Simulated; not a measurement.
# Calculated with an electronic-structure code: RbMnBr3, settings compared

input.yaml:

```yaml
crystal:
  lattice:
    - [3.736225, 6.47133, 0.0]
    - [-3.736225, 6.47133, 0.0]
    - [0.0, 0.0, 6.552163]
  atoms:
    - { symbol: Rb, position: [0.3333, 0.3334, 0.75] }
    - { symbol: Rb, position: [0.6666, 0.6667, 0.25] }
    - { symbol: Br, position: [0.16, 0.16, 0.25] }
    - { symbol: Br, position: [0.84, 0.32, 0.75] }
    - { symbol: Br, position: [0.68, 0.16, 0.25] }
    - { symbol: Br, position: [0.84, 0.84, 0.75] }
    - { symbol: Br, position: [0.16, 0.68, 0.25] }
    - { symbol: Br, position: [0.32, 0.84, 0.75] }
    - { symbol: Mn, position: [0.0, 0.0, 0.0] }
    - { symbol: Mn, position: [0.0, 0.0, 0.5] }
  symmetry: { tolerance: 0.0003 }
kpoints:
  mp_grid: { grid: [3, 3, 3], shift: [0, 0, 0] }
magnetization:
  spin_polarized: false
scf:
  occupations: { method: fermi_dirac }
hamiltonian:
  pseudopotentials: { kind: paw }
  xc: pbe
basis:
  ecutwfc: 420
output:
  forces: true
  stress: true
  eigenvalues: true
```

Run with:

```bash
dft run input.yaml --threads 1 --pin off --max-ram 2560MiB --backend cpu --events-out ev --progress --plain --runs-dir out
```

Origin of the cell: a database entry, scaled a little.

The smearing width isn't typed, so it takes its default of 0.1 eV.

Output of this run (shortened):

```
SCF iter   1: F=—  HF=-31038.893083 eV  Δρ=1.61e-3  dr2=2.39e-3  defer=2
SCF iter   2: F=—  HF=-31038.903325 eV  Δρ=4.06e-3  dr2=1.55e-2  defer=3
SCF iter   3: F=—  HF=-31038.900523 eV  Δρ=1.12e-3  dr2=1.21e-3  defer=3
SCF iter   4: F=—  HF=-31038.900277 eV  Δρ=8.45e-5  dr2=3.41e-5  defer=3
SCF iter   5: F=—  HF=-31038.900192 eV  Δρ=9.68e-5  dr2=2.96e-5  defer=3
SCF iter   6: F=—  HF=-31038.900190 eV  Δρ=5.79e-5  dr2=9.60e-6  defer=3
SCF iter   7: F=—  HF=-31038.900189 eV  Δρ=1.67e-5  dr2=8.16e-7  defer=3
SCF iter   8: F=-31038.900189 eV  HF=-31038.900189 eV  Δρ=2.54e-6  dr2=2.78e-8
SCF 1 converged in 8 iterations: F = -31038.900189 eV  dr2 = 2.78e-8
SCF converged after 8 iterations
Free energy (F): -31038.900189 eV
Harris-Foulkes:  -31038.900189 eV  (|F-HF|=1.24e-8)
Internal energy: -31038.502175 eV  (E = F + TS)
E sigma→0 (E₀):  -31038.701182 eV
Entropy (-TS):   -0.398014 eV (-39.801 meV/atom)
Fermi energy:    5.101277 eV
--- Per-component energies (eV) ---
  E_band       = -1005.781399
  E_kinetic    = 1788.696570
  E_local      = -9802.588943  (includes V_loc(G=0)·N_el)
  E_nonlocal   = 1260.847847
  E_hartree    = 3839.340551
  E_xc         = -2068.686283
  E_vxc        = -1177.230280  (∫ρ·V_xc dr)
  E_paw        = -21323.520247  (= ΣΔE_a)
  E_vpaw       = -754.197277  (= ΣTr[D̂ρ^β])
  E_aug_tail   = -0.000021  (compensation charges beyond the density's cutoff)
  E_ewald      = -4732.591650
  E_smearing   = -0.398014  (= −TS)
  Σ components = -31038.900189   (vs F -31038.900189, Δ=0.00e0)
--- Forces (eV/Å), atoms counted from 1 ---
  atom   1  Rb     0.000000    -0.000000    -0.000000
  atom   2  Rb     0.000000     0.000000     0.000000
  atom   3  Br     0.000000    -0.884317    -0.000000
[… 2 lines left out …]
  atom   6  Br     0.000000     0.884317     0.000000
  atom   7  Br    -0.765841     0.442158     0.000000
  atom   8  Br    -0.765841    -0.442158    -0.000000
  atom   9  Mn     0.000000     0.000000     0.000000
  atom  10  Mn     0.000000     0.000000     0.000000
  max |Σ_I F_I| component: 2.22e-16 eV/Å
--- Stress (GPa, compression-positive) ---
       -2.709979       0.000000       0.000000
       -0.000000      -2.709979      -0.000000
        0.000000      -0.000000      -5.027524
  P = ⅓ Tr σ = -3.4825 GPa (-34.825 kbar)
```

The same input was run again with these changes:

1. `scf.algorithm` default → direct_min; `hamiltonian.hubbard` default → { sites: [{ species: Mn, l: d, u_eff: 2.0 }], double_counting: fll }
2. `hamiltonian.dispersion` default → d3bj
3. `crystal.symmetry` { tolerance: 0.0003 } → { detect: false }; `scf.lower_state_search` default → "off"
4. `basis.xc_grid` default → 2

```json
{"run": "base", "end": "converged", "SCF iterations": "8", "P (GPa)": "-3.48", "max force component (eV/Å)": "0.884", "gap on mesh (eV)": "none", "moment (μB)": "–", "ΔE(σ→0) (meV/atom)": "0"}
{"run": "1", "end": "converged", "SCF iterations": "9", "P (GPa)": "-2.93", "max force component (eV/Å)": "0.620", "gap on mesh (eV)": "–", "moment (μB)": "–", "ΔE(σ→0) (meV/atom)": "–"}
{"run": "2", "end": "converged", "SCF iterations": "8", "P (GPa)": "-4.56", "max force component (eV/Å)": "0.895", "gap on mesh (eV)": "none", "moment (μB)": "–", "ΔE(σ→0) (meV/atom)": "–"}
{"run": "3", "end": "converged", "SCF iterations": "9", "P (GPa)": "-3.48", "max force component (eV/Å)": "0.884", "gap on mesh (eV)": "none", "moment (μB)": "–", "ΔE(σ→0) (meV/atom)": "0.00"}
{"run": "4", "end": "converged", "SCF iterations": "8", "P (GPa)": "-3.48", "max force component (eV/Å)": "0.884", "gap on mesh (eV)": "none", "moment (μB)": "–", "ΔE(σ→0) (meV/atom)": "0.00"}
```

Energies are compared only where functional, datasets, charge and starting cell are the same.

Caveats of the base run: no spin polarisation, so a magnetic state may lie lower; the k mesh is coarse if the cell is a metal.

Time of the base run: 9.5 s of wall time on 1 CPU thread(s) of a shared host, from the program's own first density.
